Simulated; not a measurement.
## MnRh: the effect of functional

Crystal: MnRh.

```
Rh Mn
1.0
     2.76028    0.00000    0.00000
     0.00000    2.76028    0.00000
     0.00000    0.00000    3.53611
Rh Mn
1 1
Direct
  0.50000 0.50000 0.50000
  0.00000 0.00000 0.00000
```

The cell isn't the ideal one: volume scaled by 0.98.

Alike in all runs:

| Property | Result |
| --- | --- |
| Program | unnamed code |
| Task | single point |
| Potentials or basis | built-in PAW |
| k mesh | 10 × 10 × 8 |
| Occupations | fermi-dirac, width 0.05 eV |
| Spin | collinear spin, ferromagnetic start |
| Starting moments | [0.6, 4.0] μB |

Problem. One run gave: pressure -14.6 GPa; moment 2.98 μB. Which functional did it use?
A. r2SCAN
B. PBEsol
C. LDA

Solution. C.

```csv
functional,cutoff,pressure (GPa),moment (μB)
LDA,420 eV (not typed: the program's choice for these potentials),-14.6,2.98
PBEsol,420 eV (not typed: the program's choice for these potentials),-5.9,3.20
r2SCAN,500 eV (not typed: the program's choice for these potentials),7.8,3.94
```

Caveats: the PAW data sets come from PBE, with cores solved anew for the run's functional, which leaves a small shift of forces and pressure; the magnetic or orbital state may not be the lowest (some runs).

Wall time of the runs with 2 atoms in the input: LDA single point, 12 s; PBEsol single point, 27 s; r2SCAN single point, 28 s. They ran on one thread of Intel Xeon at 2.3 GHz. This isn't a like-for-like benchmark. The hosts were shared, and the program was a development build.
